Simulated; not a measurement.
**SbAs under changes of volume**

One of the cells (26.599 Å³/atom); the others are scaled copies at fixed shape and fractional positions:

```
CELL_PARAMETERS angstrom
2.03271 1.17359 3.71659
-2.03271 1.17359 3.71659
0.00000 -2.34718 3.71659
ATOMIC_POSITIONS crystal
Sb 0.77090 0.77090 0.77090
As 0.22910 0.22910 0.22910
```

The cell is a database's computed one.

| Quantity | Value |
| --- | --- |
| Program | unnamed code |
| Functional | PBE |
| Potentials or basis | built-in PAW |
| Cutoff | 420 eV (not typed: the program's choice for these potentials) |
| k mesh | 8 × 8 × 8 |
| Occupations | fermi-dirac, width 0.05 eV |
| Spin | no spin polarisation |

| volume (Å³/atom) | energy over the lowest point (meV/atom) | pressure (GPa) | largest force (eV/Å) |
| --- | --- | --- | --- |
| 25.003 | 34.44 | 5.6 | 0.574 |
| 25.535 | ? | ? | ? |
| 26.067 | 7.80 | 2.5 | 0.288 |
| 26.599 | 1.78 | 1.1 | 0.162 |
| 27.131 | 0.00 | -0.1 | 0.045 |
| 27.663 | 2.04 | -1.2 | 0.064 |
| 28.194 | 7.51 | -2.1 | 0.166 |

Problem. What does the run at 25.535 Å³/atom give?

Solution. Energy over the lowest point 18.52 meV/atom; pressure 4.0 GPa; largest force 0.425 eV/Å.

Worked out: A Birch-Murnaghan fit of order 3 (a polynomial in V^(-2/3)) to the other rows has its minimum at 27.10 Å³/atom with B0 = V·E''(V) = 59 GPa and B' = 4.2 at fixed shape and positions, which overstates the stiffness. It gives 18.51 meV/atom at 25.535 Å³/atom, against the run's 18.52, and -dE/dV = 4.0 GPa, against 4.0.

Energies are extrapolated to zero smearing.

Timing: 7 timed runs behind this (PBE single point; inputs of 2 atoms) took 4 to 7.5 s of wall time each (median 5.4 s), on one thread of Intel Xeon at 2.3 GHz. Launch command: `dft run input.yaml --threads 1 --pin off --max-ram 3584MiB --backend cpu --events-out ev --progress --plain --runs-dir out`. The hosts were shared, so the times are rough. The program was a development build.
